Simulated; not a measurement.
The cell is COD entry 4124022, as deposited and not checked against the literature; nothing was relaxed.

An input for SrGaSnH and the output that it gave: DFT, PBE, all-electron LAPW, scalar-relativistic.

Command: `dft run input.yaml --threads 1 --pin off --max-ram 4096MiB --backend cpu --events-out ev --progress --plain --runs-dir out` The run took 2.8 min on 1 thread of Arm Neoverse V1, on a shared host, peak memory 0.56 GiB.

```yaml
crystal:
  lattice:
    - [4.4829020427, 0.0, 0.0]
    - [-2.2414510213, 3.8823070516, 0.0]
    - [0.0, 0.0, 5.1912]
  atoms:
    - { symbol: Sr, position: [0.0, 0.0, 0.0] }
    - { symbol: Ga, position: [0.6666666667, 0.3333333333, 0.6006] }
    - { symbol: Sn, position: [0.3333333333, 0.6666666667, 0.4521] }
    - { symbol: H, position: [0.6666666667, 0.3333333333, 0.9366] }
kpoints:
  mp_grid: { grid: [7, 7, 5] }
  band_path:
    path:
      - [0.0, 0.0, 0.0]
      - [0.5, 0.0, 0.0]
      - [0.3333333333, 0.3333333333, 0.0]
      - [0.0, 0.0, 0.0]
      - [0.0, 0.0, 0.5]
      - [0.5, 0.0, 0.5]
      - [0.3333333333, 0.3333333333, 0.5]
      - [0.0, 0.0, 0.5]
      - [0.5, 0.0, 0.5]
    npoints: 14
scf:
  occupations: { method: fermi_dirac, width: 0.03 }
hamiltonian:
  xc: pbe
  pseudopotentials: { kind: all_electron, lapw: { basis_error: 0.001 } }
output:
  forces: true
  stress: true
  eigenvalues: true
  populations: true
  dos: { projected: true, de: 0.2, e_range: [-14, 8] }
```

Output:

```
Sr: projections on atomic orbitals take those of the free atom 1s2 2s2 2p6 3s2 3p6 3d10 4s2 4p6 5s2, of charge +0.00 (hamiltonian.pseudopotentials.projection_atoms)
Ga: projections on atomic orbitals take those of the free atom 1s2 2s2 2p6 3s2 3p6 3d10 4s2 4p1, of charge +0.00 (hamiltonian.pseudopotentials.projection_atoms)
Sn: projections on atomic orbitals take those of the free atom 1s2 2s2 2p6 3s2 3p6 3d10 4s2 4p6 4d10 5s2 5p2, of charge +0.00 (hamiltonian.pseudopotentials.projection_atoms)
H: projections on atomic orbitals take those of the free atom 1s1, of charge +0.00 (hamiltonian.pseudopotentials.projection_atoms)
LAPW: plane waves up to 9.743 Å⁻¹, error target 1.0e-3 eV per atom; small_component_spin mean_spin; H in spheres of 0.577 Å, 1 of its electrons in bands, Dirac shells []; Ga in spheres of 1.167 Å, 21 of its electrons in bands, Dirac shells []; Sr in spheres of 1.214 Å, 28 of its electrons in bands, Dirac shells []; Sn in spheres of 1.214 Å, 32 of its electrons in bands, Dirac shells []
Engine: dft
Pseudopotentials: kind: all_electron
Pseudopotential: Sr, LAPW, valence charge 28, Koelling and Harmon's equation, gaussian nucleus
Pseudopotential: Ga, LAPW, valence charge 21, Koelling and Harmon's equation, gaussian nucleus
Pseudopotential: Sn, LAPW, valence charge 32, Koelling and Harmon's equation, gaussian nucleus
Pseudopotential: H, LAPW, valence charge 1, Koelling and Harmon's equation, gaussian nucleus
Functional definition: PBE
  parameter kappa = 0.804
  parameter beta = 0.06672455060314922
  exchange = pbe_x(kappa = kappa, mu = beta*pi^2/3)
  correlation = pbe_c(beta = beta)
Crystal: 4 atoms, lattice volume = 90.348 Å³
Basis set: ecut = 361.6817456362783 eV, 1403 PW (Γ), exchange–correlation at level 2
Bands: 50, of which v1, the nominal top of the filled ones, is band 41 counted from 1 (40 counted from 0)
Symmetry: 6 space group operations
Space group: P3m1 (ITA 156), of the structure as read, at distance tolerance 4.5e-5 Å
k-points: 32 of 245 (time reversal used)
Non-local potential: Sr, projectors of the file, none
Non-local potential: Ga, projectors of the file, none
Non-local potential: Sn, projectors of the file, none
Non-local potential: H, projectors of the file, none
Initial density: superposition of atomic densities (chi_scale 0.1, normalization cell, long waves kept (reshape's long-wave potential 0.00 eV rms))
Initial wavefunctions: plane waves of lowest kinetic energy (no species holds an atomic orbital)
Functional: x = pbe(κ = 0.804, μ = 0.2195149727645171), c = pbe(β = 0.06672455060314922)
iter 1 solved again at ethr=1.26e-3 eV; its pass at ethr=1.00e-1 eV (dr2=1.04e0 eV) is discarded
SCF iter   1: F=—  HF=-307526.439481 eV  |F-HF|=—  |Δ(HF+E_count)|=         —  Δρ=3.08e-2  dr2=1.04e0  ethr=1.26e-3  ⟨swp⟩=2.1  Hψ=9697  notcnv=0
preconditioner: auto → Resta (q_TF=auto, 2.685 Å⁻¹)  ε∞=2.7  [insulator: Δε(μ)=0.604 eV  Ē_g=18.072 eV  σ=0.030 eV  W_gap=1.00  n_scr=22 (ndim 8)  ℏωp=23.4 eV  f_vac=0.003  D(μ)=0.00/eV (n_scr^D=0)  ε∞_Penn≈2.7]
SCF iter   2: F=—  HF=-307526.135119 eV  |F-HF|=—  |Δ(HF+E_count)|=   3.04e-1  Δρ=1.51e-2  dr2=2.88e-1  ethr=1.26e-3  ⟨swp⟩=3.0  Hψ=4692  notcnv=0
iter 3 solved again at ethr=2.87e-5 eV; its pass at ethr=3.51e-4 eV (dr2=2.36e-2 eV) is discarded
SCF iter   3: F=—  HF=-307526.094186 eV  |F-HF|=—  |Δ(HF+E_count)|=   4.09e-2  Δρ=4.60e-3  dr2=2.35e-2  ethr=2.87e-5  ⟨swp⟩=2.0  Hψ=8099  notcnv=0
SCF iter   4: F=—  HF=-307526.065730 eV  |F-HF|=—  |Δ(HF+E_count)|=   2.85e-2  Δρ=2.24e-3  dr2=6.11e-3  ethr=2.87e-5  ⟨swp⟩=3.0  Hψ=4875  notcnv=0
SCF iter   5: F=—  HF=-307526.067464 eV  |F-HF|=—  |Δ(HF+E_count)|=         —  Δρ=6.68e-4  dr2=5.34e-4  ethr=7.46e-6  ⟨swp⟩=3.0  Hψ=4772  notcnv=0
the basis was enlarged: its passes take 185.1 KiB over the memory plan, 1 of 1 planned eigensolver slots
SCF iter   6: F=—  HF=-307526.067533 eV  |F-HF|=—  |Δ(HF+E_count)|=   6.94e-5  Δρ=2.67e-4  dr2=7.23e-5  ethr=6.51e-7  ⟨swp⟩=3.0  Hψ=4547  notcnv=0
SCF iter   7: F=—  HF=-307526.067600 eV  |F-HF|=—  |Δ(HF+E_count)|=   6.68e-5  Δρ=6.17e-5  dr2=3.52e-6  ethr=8.82e-8  ⟨swp⟩=3.0  Hψ=4546  notcnv=0
SCF iter   8: F=—  HF=-307526.067602 eV  |F-HF|=—  |Δ(HF+E_count)|=   2.26e-6  Δρ=2.06e-5  dr2=4.78e-7  ethr=4.29e-9  ⟨swp⟩=3.0  Hψ=4546  notcnv=0
SCF iter   9: F=-307526.067603 eV  HF=-307526.067603 eV  |F-HF|=9.90e-10  |Δ(HF+E_count)|=   3.03e-7  Δρ=5.92e-6  dr2=4.17e-8  ethr=5.83e-10  ⟨swp⟩=3.0  Hψ=4550  notcnv=0
SCF 1 converged in 9 iterations: F = -307526.067603 eV  dr2 = 4.17e-8
NSCF: frozen V_eff on 113 k-points
SCF converged after 9 iterations
Free energy (F): -307526.067603 eV
Harris-Foulkes:  -307526.067603 eV  (|F-HF|=9.90e-10)
Internal energy: -307526.067598 eV  (E = F + TS)
E sigma→0 (E₀):  -307526.067600 eV
Entropy (-TS):   -0.000004 eV (-0.001 meV/atom)
Fermi energy:    10.464154 eV
--- Per-component energies (eV) ---
  E_band       = -9433.214224
  E_kinetic    = 319826.057354
  E_xc         = -9431.048445
  E_electrostatic = -617921.076507  (all electrons and nuclei)
  E_smearing   = -0.000004  (= −TS)
  E_closure    = 0.000000  (closes the sum)
  E_atoms      = -307512.533680  (free atoms, spherical and without spin; not in F)
  Σ components = -307526.067603   (vs F -307526.067603, Δ=0.00e0)
  Basis errors (estimates in eV, not in F): energy 4.3e-4 per atom: plane waves 3.8e-4 (2.4e-4 summed), levels above the bands 1.4e-85, relativity 4.2e-8, radial functions 4.2e-5, core shells 5.4e-8; eigenvalues (radial functions only) 7.0e-6; not estimated: angular momenta, meshes, grids; target (lapw.basis_error) 1.0e-3; muffin-tin radii H 0.577 Å, Ga 1.167 Å, Sr 1.214 Å, Sn 1.214 Å
--- Forces (eV/Å), atoms counted from 1 ---
  atom   1  Sr     0.00000000    -0.00000000    -0.01212035
  atom   2  Ga     0.00000000    -0.00000000    -0.00938952
  atom   3  Sn     0.00000000    -0.00000000     0.00916885
  atom   4  H      0.00000000     0.00000000     0.01230844
  max |Σ_I F_I| component: 3.26e-5 eV/Å
--- Stress (GPa, compression-positive) ---
        0.067234      -0.000000      -0.000000
        0.000000       0.067234       0.000000
       -0.000000       0.000000      -0.147090
  P = ⅓ Tr σ = -0.0042 GPa (-0.042 kbar)
--- Band table (eV; the first three rows and the last of 32) ---
  k-point 0: bands = ["-457.8620", "-457.8620", "-457.8543", "-457.8543", "-457.8513", "-318.3197", "-240.6948", "-240.6852", "-240.6852", "-133.5778", "-118.7012", "-112.6356", "-112.6322", "-112.6322", "-112.6255", "-112.6255", "-84.3158", "-84.3015", "-84.3015", "-74.4954", "-74.4954", "-74.4527", "-25.6140", "-10.7667", "-10.7667", "-10.6974", "-10.6974", "-10.6864", "-7.6907", "-7.5686", "-7.5686", "-4.7420", "-4.6838", "-4.6838", "-4.6550", "-4.6550", "0.5159", "5.3939", "8.3365", "9.7091", "9.7091", "10.9769", "13.2141", "13.2141", "13.6002", "14.0008", "14.0008", "14.3806", "14.3806", "14.9397"]
  k-point 1: bands = ["-457.8620", "-457.8620", "-457.8543", "-457.8543", "-457.8513", "-318.3197", "-240.6948", "-240.6852", "-240.6852", "-133.5778", "-118.7012", "-112.6356", "-112.6322", "-112.6322", "-112.6255", "-112.6255", "-84.3158", "-84.3015", "-84.3015", "-74.4954", "-74.4954", "-74.4527", "-25.6139", "-10.7666", "-10.7666", "-10.6978", "-10.6978", "-10.6860", "-7.7015", "-7.5678", "-7.5678", "-4.7406", "-4.6841", "-4.6841", "-4.6549", "-4.6549", "0.6679", "4.8388", "8.8434", "9.8647", "9.8647", "11.1204", "12.4949", "12.4949", "13.5004", "13.6183", "13.6183", "14.5859", "15.3371", "15.3371"]
  k-point 2: bands = ["-457.8620", "-457.8620", "-457.8543", "-457.8543", "-457.8513", "-318.3197", "-240.6948", "-240.6852", "-240.6852", "-133.5778", "-118.7012", "-112.6356", "-112.6322", "-112.6322", "-112.6255", "-112.6255", "-84.3158", "-84.3015", "-84.3015", "-74.4954", "-74.4954", "-74.4527", "-25.6137", "-10.7664", "-10.7664", "-10.6983", "-10.6983", "-10.6852", "-7.7188", "-7.5666", "-7.5666", "-4.7384", "-4.6846", "-4.6846", "-4.6549", "-4.6549", "0.9671", "4.0720", "9.6904", "10.2132", "10.2132", "10.8887", "11.8109", "11.8109", "12.9496", "12.9496", "13.2606", "15.9338", "16.7733", "17.0891"]
  k-point 31: bands = ["-457.8620", "-457.8620", "-457.8543", "-457.8543", "-457.8513", "-318.3197", "-240.6948", "-240.6852", "-240.6852", "-133.5778", "-118.7012", "-112.6356", "-112.6322", "-112.6322", "-112.6255", "-112.6255", "-84.3158", "-84.3015", "-84.3015", "-74.4954", "-74.4954", "-74.4527", "-25.6076", "-10.7660", "-10.7618", "-10.7014", "-10.6985", "-10.6788", "-7.6836", "-7.6696", "-7.6315", "-4.7221", "-4.6958", "-4.6772", "-4.6565", "-4.6491", "2.7180", "3.6043", "6.1791", "7.4010", "8.7275", "12.1666", "13.2782", "13.7084", "14.1722", "14.6164", "15.1063", "16.0821", "16.4255", "16.7773"]
--- Löwdin populations: 4 sites ---
  site symbol       q [e]
     0     Sr     36.2708
     1     Ga     31.6018
     2     Sn     50.6147
     3      H      1.2807
  spilling = 0.001934 (of n_electrons = 120.000000)
```
